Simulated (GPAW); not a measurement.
# HgTe (Coloradoite) (F-43m) in GPAW: settings compared, part 3 of 3

GPAW 26.7.0.

## 4. Equation of state, PBE

Contents of run.py:

```python
from ase.eos import EquationOfState
from ase.io import Trajectory
from ase.spacegroup import crystal
from ase.units import GPa
from gpaw import GPAW, PW

# Hg 4a
# Te 4c
atoms = crystal(['Hg', 'Te'],
                basis=[[0.0, 0.0, 0.0],
                       [0.25, 0.25, 0.25]],
                spacegroup=216, setting=1,  # F-43m
                cellpar=[6.429, 6.429, 6.429, 90.0, 90.0, 90.0],
                primitive_cell=True)

traj = Trajectory('eos.traj', 'w')
volumes, energies = [], []
for x in [0.94, 0.96, 0.98, 1.0, 1.02, 1.04, 1.06]:
    a = atoms.copy()
    a.set_cell(atoms.cell * x**(1 / 3), scale_atoms=True)
    calc = GPAW(mode=PW(600),
                xc='PBE',
                kpts={'size': (6, 6, 6), 'gamma': True},
                occupations={'name': 'fermi-dirac', 'width': 0.05},
                nbands=18,
                convergence={'density': 1e-05, 'energy': 1e-05},
                maxiter=150,
                txt=f'eos-{x:.2f}.txt')
    a.calc = calc
    energies.append(a.get_potential_energy(force_consistent=True))
    volumes.append(a.get_volume())
    p = -a.get_stress()[:3].mean() / GPa
    calc.write(f'eos-{x:.2f}.gpw')
    traj.write(a)
    print(f'{x:.2f} {volumes[-1]:10.4f} A^3 {energies[-1]:14.6f} eV {p:9.3f} GPa', flush=True)

v0, e0, B = EquationOfState(volumes, energies, eos='birchmurnaghan').fit()
print(f'V0 = {v0:.4f} A^3, E0 = {e0:.6f} eV, B0 = {B / GPa:.2f} GPa')
```

Potentials or basis: GPAW PAW data sets (gpaw-data 1.2.1), pw.

Command:

```
OMP_NUM_THREADS=1 python run.py
```

The log of the run:

```text
__  _  _
 | _ |_)|_||  |
 |__||  | ||/\| - 26.7.0

Input parameters:
  mode=PW(ecut=600.0),
  convergence={'density': 1e-05, 'energy': 1e-05},
  kpts=MonkhorstPack(size=(6, 6, 6), gamma=True),
  maxiter=150,
  nbands=18,
  occupations=Occupations(name='fermi-dirac', width=0.05),
  xc=XC(name='PBE')

Diagonalizing LCAO Hamiltonian
Converting LCAO to pw mode

            Te

       Hg

Atoms  # Å, Bohr magnetons
|   | symbol |        x |        y |        z |    initial magnetic moments |
|---|--------|----------|----------|----------|-----------------------------|
| 0 |     Hg | 0.000000 | 0.000000 | 0.000000 | ( 0.0000,  0.0000,  0.0000) |
| 1 |     Te | 1.574440 | 1.574440 | 1.574440 | ( 0.0000,  0.0000,  0.0000) |

Unit cell  # Å
| periodic |        x |        y |        z |  lengths |    angles |
|----------|----------|----------|----------|----------|-----------|
|      yes | 0.000000 | 3.148880 | 3.148880 | 4.453188 | 60.000000 |
|      yes | 3.148880 | 0.000000 | 3.148880 | 4.453188 | 60.000000 |
|      yes | 3.148880 | 3.148880 | 0.000000 | 4.453188 | 60.000000 |

Number of symmetries: 24
Symmetry operations  # r_c * U_cc + t_c -> r_c
|    | kind |            matrix            |
|----|------|------------------------------|
|  0 |  E   |  1, 0, 0,  0, 1, 0,  0, 0, 1 |
|  1 |  σ   |  1, 0, 0,  0, 0, 1,  0, 1, 0 |
|  2 |  σ   |  1, 0,-1,  0, 1,-1,  0, 0,-1 |
|  3 |  C3  |  1, 0,-1,  0, 0,-1,  0, 1,-1 |
|  4 |  C3  |  1,-1, 0,  0,-1, 1,  0,-1, 0 |
|  5 |  σ   |  1,-1, 0,  0,-1, 0,  0,-1, 1 |
|  6 |  σ   |  0, 1, 0,  1, 0, 0,  0, 0, 1 |
|  7 |  C3  |  0, 1, 0,  0, 0, 1,  1, 0, 0 |
|  8 |  C2  |  0, 1,-1,  1, 0,-1,  0, 0,-1 |
|  9 |  S4  |  0, 1,-1,  0, 0,-1,  1, 0,-1 |
| 10 |  C3  |  0, 0, 1,  1, 0, 0,  0, 1, 0 |
| 11 |  σ   |  0, 0, 1,  0, 1, 0,  1, 0, 0 |
| 12 |  S4  |  0, 0,-1,  1, 0,-1,  0, 1,-1 |
| 13 |  C3  |  0, 0,-1,  0, 1,-1,  1, 0,-1 |
| 14 |  S4  |  0,-1, 1,  1,-1, 0,  0,-1, 0 |
| 15 |  C2  |  0,-1, 1,  0,-1, 0,  1,-1, 0 |
| 16 |  C3  |  0,-1, 0,  1,-1, 0,  0,-1, 1 |
| 17 |  S4  |  0,-1, 0,  0,-1, 1,  1,-1, 0 |
| 18 |  S4  | -1, 1, 0, -1, 0, 1, -1, 0, 0 |
| 19 |  C3  | -1, 1, 0, -1, 0, 0, -1, 0, 1 |
| 20 |  C3  | -1, 0, 1, -1, 1, 0, -1, 0, 0 |
| 21 |  S4  | -1, 0, 1, -1, 0, 0, -1, 1, 0 |
| 22 |  σ   | -1, 0, 0, -1, 1, 0, -1, 0, 1 |
| 23 |  C2  | -1, 0, 0, -1, 0, 1, -1, 1, 0 |

BZ-sampling:
  Number of BZ points: 216
  Number of IBZ points: 16

  Monkhorst-Pack size: [6, 6, 6]
  Monkhorst-Pack shift: [0.08333333333333333, 0.08333333333333333, 0.08333333333333333]

K-points  # in reciprocal-cell coordinates
|     |                                coordinates |     weight |
|-----|--------------------------------------------|------------|
|   0 | (  0.00000000,   0.00000000,   0.00000000) | 0.00462963 |
|   1 | (  0.16666667,   0.16666667,   0.00000000) | 0.02777778 |
[... 77 lines left out ...]
    |   5p |  4.000 |      -5.955 |    1.196 |
    |    s |        |      12.123 |    1.180 |
    |    p |        |      21.256 |    1.196 |
    |    d |        |       0.000 |    1.238 |

    Using partial waves for Te as LCAO basis

Reference energy: -717946.462161  # eV

eigensolver:
  PPCG
  Converge bands: occupied
  niter=2

density mixing:
  MSR1-Mixer
  Pratt-step length: 0.05
  Maximum mixing coefficient: 0.75
  Old densities: 10
  SVD Regularization: 0.005
  Good broyden scale: 1.0
  Trust region scale: 1.0
  Backstep threshold: 4.0
  History deletion threshold: 6.0
  Fourier metric: weight=20.0, sigma=0.015

occupation numbers:
  Fermi-Dirac:
    width: 0.0500  # eV

poisson solver:
  ecut: 4800.0  # eV

xc functional:
  name: PBE with 2 nearest neighbor stencil

convergence criteria:
- Maximum integral of absolute [dens]ity change: 1e-05 electrons / valence electron
- Maximum [total energy] change in last 3 cyles: 1e-05 eV / valence electron
- Maximum integral of absolute [eigenst]ate change: 4e-08 eV^2 / valence electron
maximum number of iterations: 150

SCF iterations
|iter     | |      energy | eigst |  dens |
|---------|-|-------------|-------|-------|
|iter:   1| |   -4.395517 | -0.03 |       |
|iter:   2| |   -4.354153 | -2.04 | -1.43 |
|iter:   3| |   -4.238460 | -1.96 | -1.47 |
|iter:   4| |   -4.250618 | -2.69 | -1.88 |
|iter:   5| |   -4.257993 | -2.98 | -2.20 |
|iter:   6| |   -4.258333 | -4.39 | -3.26 |
|iter:   7| |   -4.258382 | -5.02 | -3.68 |
|iter:   8| |   -4.258383c| -6.68 | -4.28 |
|iter:   9| |   -4.258383c| -7.15 | -4.97 |
|iter:  10| |   -4.258383c| -7.87c| -5.52c|

Converged in 10 steps
Energy contributions relative to reference atoms: (reference = -717946.462161)

Energy contributions:
  Kinetic:          39.422026
  Coulomb:         -32.870453
  Zero:             -2.014694
  External:          0.000000
  Xc:               -8.794804
  Entropy:          -0.000915
  Spinorbit:         0.000000
  ----------------------------
  Free energy:      -4.258840
  Extrapolated:     -4.258383

dipole moment: (-26.674423, -26.674423, -26.674423)  # |e|*Ang

Fermi level: 5.525
Eigenvalues  # (at kpt = [0.000, 0.000, 0.000])
| band index |      eig [eV] | occ [0-2] |
|------------|---------------|-----------|
|          0 |       -58.359 |     2.000 |
|        ... |               |           |
|          5 |        -2.461 |     2.000 |
|          6 |        -2.461 |     2.000 |
|          7 |        -1.858 |     2.000 |
|          8 |        -1.858 |     2.000 |
|          9 |         5.086 |     2.000 |
|         10 |         5.489 |     1.339 |
|         11 |         5.489 |     1.339 |
|         12 |         5.489 |     1.339 |
|         13 |         9.599 |     0.000 |
|         14 |         9.599 |     0.000 |
|         15 |         9.599 |     0.000 |
|         16 |        12.008 |     0.000 |
|         17 |        15.300 |     0.000 |

No gap
No difference between direct/indirect transitions

Stress tensor  # eV/Ang^3
|         x |         y |         z |
|-----------|-----------|-----------|
| -0.053550 | -0.000000 |  0.000000 |
| -0.000000 | -0.053550 |  0.000000 |
|  0.000000 |  0.000000 | -0.053550 |

# Writing to eos-0.94.gpw (mode='')
```

eos-1.00.txt:

```text
SCF iterations
|iter     | |      energy | eigst |  dens |
|---------|-|-------------|-------|-------|
|iter:   1| |   -4.541528 | -0.08 |       |
|iter:   2| |   -4.502499 | -2.03 | -1.43 |
|iter:   3| |   -4.399584 | -1.97 | -1.48 |
|iter:   4| |   -4.412307 | -2.67 | -1.88 |
|iter:   5| |   -4.419037 | -3.01 | -2.22 |
[... 38 lines left out ...]
|         14 |         8.932 |     0.000 |
|         15 |         8.932 |     0.000 |
|         16 |        11.256 |     0.000 |
|         17 |        14.433 |     0.000 |

No gap
No difference between direct/indirect transitions

Stress tensor  # eV/Ang^3
|         x |         y |         z |
|-----------|-----------|-----------|
| -0.028430 | -0.000000 |  0.000000 |
| -0.000000 | -0.028430 |  0.000000 |
|  0.000000 |  0.000000 | -0.028430 |

# Writing to eos-1.00.gpw (mode='')
```

Hardware: 1 thread of Intel Xeon 6975P-C (Granite Rapids), shared host.

What came out:

```
Equilibrium volume : 36.79 Å³/atom (rough: see the caveat)
Bulk modulus       : 35 GPa (rough)
```

Energy against volume, from the lowest point:
```
volume (Å³/atom)  energy (meV/atom)
          31.223             118.50
          31.887              86.00
          32.551              59.38
          33.215              37.99
          33.880              21.28
          34.544               8.77
          35.208               0.00
```

Caveat: the minimum lies near or beyond the end of the volumes run.

## 5. Band structure, PBE

Contents of run.py:

```python
from ase.dft.bandgap import bandgap
from ase.io import write
from ase.spacegroup import crystal
from ase.units import GPa
from gpaw import GPAW, PW, setup_paths

setup_paths.insert(0, '.')

# Hg 4a
# Te 4c
atoms = crystal(['Hg', 'Te'],
                basis=[[0.0, 0.0, 0.0],
                       [0.25, 0.25, 0.25]],
                spacegroup=216, setting=1,  # F-43m
                cellpar=[6.429, 6.429, 6.429, 90.0, 90.0, 90.0],
                primitive_cell=True)

calc = GPAW(mode=PW(600),
            xc='PBE',
            kpts={'size': (6, 6, 6), 'gamma': True},
            occupations={'name': 'fermi-dirac', 'width': 0.05},
            setups={'Hg': 'jth', 'Te': 'jth'},
            nbands=-9,
            convergence={'density': 1e-05, 'energy': 1e-05},
            maxiter=150,
            txt='gpaw.txt')
atoms.calc = calc
energy = atoms.get_potential_energy()
forces = atoms.get_forces()
stress = atoms.get_stress()
calc.write('gs.gpw')
write('result.traj', atoms)
print(f'Energy: {energy:.6f} eV')
print('Forces (eV/A):')
print(forces.round(4))
print('Stress (GPa):', (stress / GPa).round(3))
print('Fermi level:', round(calc.get_fermi_level(), 4), 'eV')
print(f'Gap: {bandgap(calc)[0]:.4f} eV, direct: {bandgap(calc, direct=True)[0]:.4f} eV')

path = atoms.cell.bandpath('GXWKGLUWLK,UX', npoints=100, eps=1e-4)
bs_calc = calc.fixed_density(kpts=path, symmetry='off', nbands=-21,
                             convergence={'bands': 'CBM+6.0', 'eigenstates': 1e-6}, txt='bands.txt')
bs = bs_calc.band_structure()
bs.write('bs.json')
print(f'Gap on the path: {bandgap(bs_calc)[0]:.4f} eV')
```

Potentials or basis: JTH PAW 2.0, PBE, pw.

Command:

```
OMP_NUM_THREADS=1 python run.py
```

Hardware: 1 thread of Intel Xeon Platinum 8488C (Sapphire Rapids), shared host.

Results (log left out):

```yaml
Free_energy: -3.1776 eV
Pressure: 4.9 GPa
Band_gap_along_the_path: none (metal or under the smearing width)
```

Levels at the corners of the path, in eV from the Fermi level:
| point | band 6 | band 7 | band 8 | band 9 | band 10 | band 11 | band 12 | band 13 |
| --- | --- | --- | --- | --- | --- | --- | --- | --- |
| Γ | -6.93 | -0.70 | -0.04 | -0.04 | -0.04 | 4.20 | 4.20 | 4.20 |
| X | -6.45 | -5.57 | -2.37 | -2.37 | 1.85 | 2.42 | 8.29 | 9.05 |
| W | -6.27 | -5.67 | -2.79 | -2.65 | 3.14 | 4.61 | 5.34 | 6.20 |
| K | -6.36 | -5.60 | -3.04 | -1.98 | 2.21 | 4.01 | 7.11 | 7.29 |
| Γ | -6.93 | -0.70 | -0.04 | -0.04 | -0.04 | 4.20 | 4.20 | 4.20 |
| L | -6.61 | -5.63 | -1.05 | -1.05 | 0.67 | 5.03 | 5.03 | 6.91 |
| U | -6.36 | -5.60 | -3.04 | -1.98 | 2.21 | 4.01 | 7.11 | 7.29 |
| W | -6.27 | -5.67 | -2.79 | -2.65 | 3.14 | 4.61 | 5.34 | 6.20 |
| L | -6.61 | -5.63 | -1.05 | -1.05 | 0.67 | 5.03 | 5.03 | 6.91 |
| K | -6.36 | -5.60 | -3.04 | -1.98 | 2.21 | 4.01 | 7.11 | 7.29 |
| U | -6.36 | -5.60 | -3.04 | -1.98 | 2.21 | 4.01 | 7.11 | 7.29 |
| X | -6.45 | -5.57 | -2.37 | -2.37 | 1.85 | 2.42 | 8.29 | 9.05 |

Caveat: the program truncates these outside data sets; spin-orbit coupling is left out, which moves the levels of the heavy elements.

## 6. How close it comes

Step 2. Measured bulk modulus of HgTe: 43 GPa (a printed reference work, monograph). This calculation gives 47 GPa (+10.4 %). The fit is for a static lattice scaled at fixed shape and fixed fractional positions.
